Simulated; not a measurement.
# K2PtC2: energy along a strain

K2PtC2, P-3m1, a = 5.138 Å, c = 5.195 Å (as given, not relaxed at this level: -2.4 GPa, forces to 0.21 eV/Å). The structure is a Materials Project entry; whether it is the stable form wasn't checked. The program: LDA, PAW, 420 eV, Γ-centred 6×6×6 mesh on 5 atoms, Gaussian smearing 0.05 eV; no spin polarisation. Cell vectors (Å): 5.138 0.000 0.000; -2.569 4.450 0.000; 0.000 0.000 5.195. The cell is strained by x per cent times the pattern (0 0 1 0 0 0) in the order xx yy zz yz xz xy (engineering shears), with fractional coordinates held. y is the free energy over the start, V0 = 23.755 Å³/atom.

```tsv
x (%)	y (meV/atom)
-2.00	?
-1.50	0.41
-1.00	-1.39
-0.50	-1.51
0.00	0.00
0.50	3.04
1.00	7.57
1.50	13.51
1.75	16.99
2.00	20.80
```

Q: Fit y = c1 x + c2 x² + c3 x³ to the other rows, get the stiffness along the pattern, and predict the missing energy.

A: Least squares on the rows shown. y = 4.5679 x + 3.0930 x² − 0.088718 x³. The clamped-ion stiffness p·C·p = 2 × 30.93 eV × 160.2 / 23.755 Å³ = 417 GPa, which is C33 in these axes (second derivative at the start, which stands under stress). At x = -2.00 the fit asked for gives 3.95 meV/atom. The run gave 3.99 meV/atom, so the fit is 0.04 meV/atom too low, a small miss on the scale of the series.

Spin–orbit coupling is left out, which can shift energies with elements as heavy as these.

Time and hardware: 10 of the runs behind this (LDA single point; inputs of 5 atoms) took 4.7 to 5.3 s of wall time each (median 4.8 s), on one thread (processor not recorded). The program was a development build.
